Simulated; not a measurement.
GaSb: pressure and energy above lowest point against volume scale

Results calculated with an electronic-structure code, not measured. Free energy against uniform scaling of the volume at fixed shape and fractions; periodic cell, basis, potentials, k mesh and filling as listed.

The cell before it is scaled or strained (space group Immm, No. 71):
```
cell vectors (Å)
  -1.5559     2.6750     2.8933
   1.5559    -2.6750     2.8933
   1.5559     2.6750    -2.8933
atoms (fractions of the cell vectors)
Ga  0.00000  0.00000  0.00000
Sb  0.50000  0.50000  0.00000
```

Settings of every row: functional PBEsol; dispersion none; potentials PAW; wave cutoff 500 eV; density cutoff 2000 eV; k mesh 6x6x6; k shift 0x0x0; occupations fermi dirac; smearing width 0.05 eV; spin none.

Limits: coarse k mesh, up to 40 meV an atom off; the cell comes from a prototype or a list of computed structures and needn't be the stable phase.

```
row  volume scale  V (Å³/atom)  pressure (GPa)  energy above lowest point (meV/atom)
  1          0.88       21.194            5.45                                  24.4
  2          0.92       22.157            1.89                                   2.8
  3          0.96       23.121           -0.85                                     0
  4             1       24.084           -2.97                                  11.8
  5          1.04       25.047               ?                                     ?
  6          1.08       26.011           -5.91                                  66.6
  7          1.12       26.974           -6.93                                 105.3
```

Question: what pressure and energy above lowest point should row 5 give?

Worked fit of pressure. Take u = (V_r/V)^(2/3) − 1 with V_r = 23.602 Å³ an atom, which is twice the finite (Eulerian) strain; such expansions in the strain, on which the Birch-Murnaghan equation of state is built, carry the rest volume and the bulk modulus. The shown rows have u = 0.07438, 0.04302, 0.01382, -0.01339, -0.06274, -0.08518. Least squares give pressure = −1.977 + 77.67 × u + 265.9 × u² + 433 × u³ GPa; a parabola predicts inner rows, each left out in turn, worse (root mean square 0.065 against 0.002 GPa). All shown rows lie on it to the printed digit. The pressure vanishes at u = 0.0235, or V = 22.79 Å³ an atom, and there the bulk modulus at fixed shape and fractions is B = −V dP/dV = (2/3)(1 + u) dP/du = 62 GPa. Letting shape and atoms relax would as a rule lower it, by much in layered, chain or molecular crystals. The withheld row has u = -0.03884, so the fit gives −1.977 + 77.67 × (-0.03884) + 265.9 × (-0.03884)² + 433 × (-0.03884)³ = -4.62 GPa.

The calculation gave -4.62 GPa. The fit meets it to the printed digit.

Worked fit of energy above lowest point. Take u = (V_r/V)^(2/3) − 1 with V_r = 23.602 Å³ an atom, which is twice the finite (Eulerian) strain; such expansions in the strain, on which the Birch-Murnaghan equation of state is built, carry the rest volume and the bulk modulus. The shown rows have u = 0.07438, 0.04302, 0.01382, -0.01339, -0.06274, -0.08518. Least squares give energy above lowest point = 4.27 − 436.1 × u + 9174 × u² + 4375 × u³ meV/atom; a parabola predicts inner rows, each left out in turn, worse (root mean square 0.67 against 0.1 meV/atom). The rows lie off it by 0.0, 0.0, 0.0, 0.1, -0.1, 0.0. Its lowest point lies at u = 0.0234, or V = 22.8 Å³ an atom, and the curvature there gives the bulk modulus at fixed shape and fractions, B = (4/9)(1 + u)² E″(u)/V = 62 GPa. Letting shape and atoms relax would as a rule lower it, by much in layered, chain or molecular crystals. The withheld row has u = -0.03884, so the fit gives 4.27 − 436.1 × (-0.03884) + 9174 × (-0.03884)² + 4375 × (-0.03884)³ = 34.8 meV/atom.

The calculation gave 34.8 meV/atom. The fit meets it to the printed digit.

Timing: 7 timed runs behind this (inputs of 2 atoms) took 2 to 2.9 s of wall time each (median 2.3 s), on one thread of Arm Neoverse V2. The hosts were shared with other jobs. The program was a development build.
